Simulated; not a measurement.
## CSO under changes of volume

One of the cells (26.051 Å³/atom); the others are scaled copies at fixed shape and fractional positions:

```
S O C
1.0
     2.60072   -3.62786    0.00000
     2.60072    3.62786    0.00000
    -0.93099    0.00000    4.14162
S O C
1 1 1
Direct
  0.31168 0.31168 0.99850
  0.78374 0.78374 0.43643
  0.58039 0.58039 0.24835
```

The cell comes from a database or a generator and needn't be the stable form of this composition.

```yaml
Program: an electronic-structure code
Functional: r2SCAN
Potentials_or_basis: built-in PAW
Cutoff: "500 eV (not typed: the program's choice for these potentials)"
k_mesh: 7 × 7 × 7
Occupations: fermi-dirac, width 0.05 eV
Spin: no spin polarisation
```

```tsv
volume (Å³/atom)	energy over the lowest point (meV/atom)	pressure (GPa)	gap on the mesh (eV)	largest force (eV/Å)
24.488	6.64	2.5	5.52	1.671
25.009	0.93	1.0	5.47	1.068
25.530	0.00	-0.4	5.42	1.291
26.051	?	?	?	?
26.572	10.68	-2.8	5.32	2.378
27.093	21.51	-3.8	5.27	3.055
27.614	35.54	-4.8	5.21	3.688
```

Task: What does the run at 26.051 Å³/atom give?

Result: Energy over the lowest point 3.38 meV/atom; pressure -1.7 GPa; gap on the mesh 5.37 eV; largest force 1.653 eV/Å.

Worked out: A Birch-Murnaghan fit of order 3 (a polynomial in V^(-2/3)) to the other rows has its minimum at 25.38 Å³/atom with B0 = V·E''(V) = 67 GPa and B' = 3.9 at fixed shape and positions, which overstates the stiffness. It gives 3.39 meV/atom at 26.051 Å³/atom, against the run's 3.38, and -dE/dV = -1.7 GPa, against -1.7. A straight line through the other rows of the gap, of slope -2.55 eV per unit of ln V, gives 5.37 eV, against the run's 5.37.

Energies are extrapolated to zero smearing.

Caveats: odd divisions of the mesh miss points on the zone boundary, where band edges often lie, so the gap on the mesh can be too wide; the PAW data sets come from PBE, with cores solved anew for the run's functional, which leaves a small shift of forces and pressure; forces of over 1 eV/Å show positions far from the minimum, so gaps and moduli don't describe the material at rest.

A mesh can miss the band edges.

Time and hardware: 7 timed runs behind this (r2SCAN single point; inputs of 3 atoms) needed 12 to 18 s of wall time each (median 13 s), on 2 threads of Arm Neoverse V2. Launch command: `dft run input.yaml --threads 2 --pin off --max-ram 5632MiB --backend cpu --events-out ev --progress --plain --runs-dir out`. The hosts were shared with other jobs. The program was a development build.
